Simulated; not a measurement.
**InSb: lattice vibrations and screening**

This session takes InSb and sets out to compute the phonons at Γ and, if it has a gap, its response to an electric field.

Program: an electronic-structure code. Level of theory: DFT PBE, scalar-relativistic, plane waves, PAW. These are calculated values, not measurements.

2 further runs of the same task are left out: 2 set aside as unsound or not needed.

## Step 1: The starting structure

Symmetry: F-43m, No. 216, cubic system. Conventional cell: a = 6.637 Å, b = 6.637 Å, c = 6.637 Å, α = 90.00°, β = 90.00°, γ = 90.00°. In (site symmetry -43m) has 4 Sb at 2.87 Å as nearest neighbours. Sb (site symmetry -43m) is surrounded by 4 In at 2.87 Å.

Structure file:

```cif
data_structure
_symmetry_space_group_name_H-M 'P 1'
_symmetry_Int_Tables_number 1
_cell_length_a 4.6932
_cell_length_b 4.6932
_cell_length_c 4.6932
_cell_angle_alpha 60.000
_cell_angle_beta 60.000
_cell_angle_gamma 60.000
_cell_volume 73.09
loop_
_atom_site_label
_atom_site_type_symbol
_atom_site_fract_x
_atom_site_fract_y
_atom_site_fract_z
_atom_site_occupancy
In1 In 0.00000 0.00000 0.00000 1
Sb1 Sb 0.25000 0.25000 0.25000 1
```

This cell was relaxed beforehand with the same method: volume 36.55 Å³/atom, gap on the mesh none (metal).

## Step 2: Zone-centre modes

input.yaml

```yaml
crystal:
  lattice:
    - [0.0, 3.318572685, 3.318572685]
    - [3.318572685, 0.0, 3.318572685]
    - [3.318572685, 3.318572685, 0.0]
  atoms:
    - { symbol: In, position: [0.0, 0.0, 0.0] }
    - { symbol: Sb, position: [0.25, 0.25, 0.25] }
basis:
  ecutwfc: 420
kpoints:
  mp_grid: { grid: [12, 12, 12] }
hamiltonian:
  xc: pbe
scf:
  occupations: { method: fermi_dirac, width: 0.15 }
output:
  eigenvalues: true
phonons:
  method: dfpt
  eigenvectors: true
```

Started as:

```
$ dft run input.yaml --threads 1 --pin off --max-ram 2560MiB --backend cpu --events-out ev --progress --plain --runs-dir out
```

What does the calculation give? Wanted: optical modes at Γ.

The runs gave:

| quantity | value |
| --- | --- |
| optical modes at Γ | 163 cm⁻¹ |

What this shows: No zone-centre mode is imaginary. That tests stability at Γ alone. Measured lines, each beside the nearest calculated frequency (matched by position alone): 190 measured, 163 calculated; 180 measured, 163 calculated cm⁻¹; the first is 190 cm⁻¹ (300 K; “Raman study of lattice vibrations in type II superlattice InAs/InAs1-xSbx”, 2017, arxiv:1704.04770). Two lines fall on one calculated mode, so one of these pairs is wrong. A miss of over 12 % may mean a second-order line, another phase or a wrong row. Spin-orbit coupling is left out for Sb. InSb is measured to have a gap, so the metal found with PBE is a failure of that level. For a metal these values are sensitive to the k mesh.

**Sources of the measured values.**

InSb, zinc-blende phase: phonons, dielectric constant, electron masses and a core level

Raman scattering from bulk crystals puts the zone-centre TO mode at 180 cm⁻¹ [1] and, at room temperature in (110) backscattering, at 179.6 cm⁻¹ [2]. The LO mode lies at 190.0 cm⁻¹ in (001) backscattering [2]. A buffer layer beneath an α-Sn film gives 187 cm⁻¹ for LO [3], but this is a weak shoulder on the α-Sn peak, so the bulk line is the better reference. Thermal expansion and anharmonicity leave the room-temperature frequencies a few cm⁻¹ below those of a static harmonic lattice.

THz reflectivity of a nominally undoped bulk crystal, fitted with a Drude–Lorentz model, gives TO at 5.3 THz, LO at 5.7 THz and ε∞ = 15.8 [6]. The fitted phonon damping of 0.6 THz exceeds the LO–TO splitting [6], so the Raman lines are a sharper test of the splitting.

THz-pump, THz-probe absorption in nominally undoped InSb shows a peak at 1.2 THz after intense THz excitation, seen at 80 K [4]; a later paper describes the same feature [5] and should not be counted as independent confirmation. It is tentatively assigned to a two-phonon difference process, LO minus LA at the zone boundary [4, 5], and is not a single-phonon frequency.

Cyclotron resonance gives a band-edge electron mass of 0.013 mₑ in earlier microwave work quoted in [8]. Photoexcited electrons in a 6.5 μm layer on GaAs give about 0.0149 mₑ at 4 K, which the authors find consistent with the earlier result within experimental error [8]. In a doped 30 nm quantum well the mass is 0.025 mₑ at 4.2 K [7].

Magnetotransport in another doped 30 nm well gives 0.022 ± 0.002 mₑ [9]. Confinement and the strongly nonparabolic conduction band raise both well masses above the bulk band-edge value.

X-ray photoemission places the In 3d level (presumably the 3d5/2 component) of an InSb(100) substrate under an oxide film at 444.0 eV [10].

Sources

[1] "Mapping of Electronic Band Gap along the Axis of Single InAs/InSbxAs1-x Heterostructured Nanowire" (2016, arXiv:1607.06570)
[2] "Raman study of lattice vibrations in type II superlattice InAs/InAs1-xSbx" (2017, arXiv:1704.04770)
[3] "Controlling structural phases of Sn through lattice engineering" (2024, arXiv:2407.17609)
[4] "Impact ionization in InSb probed by THz-pump THz-probe spectroscopy" (2008, arXiv:0812.4754)
[5] "THz-pump -- THz-probe spectroscopy of semiconductors at high field strengths" (2009, arXiv:0904.2516)
[6] "2D THz spectroscopic investigation of ballistic conduction-band electron dynamics in InSb" (2019, arXiv:1901.00691)
[7] "Cyclotron-resonance-assisted photon drag effect in InSb/InAlSb quantum wells excited by terahertz radiation" (2013, arXiv:1312.0726)
[8] "Hot electron cooling in InSb probed by ultrafast time-resolved terahertz cyclotron resonance" (2021, arXiv:2109.05241)
[9] "Ballistic superconductivity and tunable π–junctions in InSb quantum wells" (2019, doi:10.1038/s41467-019-11742-4)
[10] "Electrical properties and thermal stability in stack structure of HfO2/Al2O3/InSb by atomic layer deposition" (2017, doi:10.1038/s41598-017-09623-1)

From “Raman study of lattice vibrations in type II superlattice InAs/InAs1-xSbx”, 2017, arxiv:1704.04770, for a bulk crystal of InSb at 300 K: Raman line 190 cm⁻¹.

Wall times: PBE cell relaxation (2 runs, 2 atoms), 96 s to 1.8 min each; PBE phonon run, 2.9 min. They ran on one thread of AMD EPYC (Zen 3). This isn't a like-for-like benchmark. The hosts were shared, and the program was a development build.
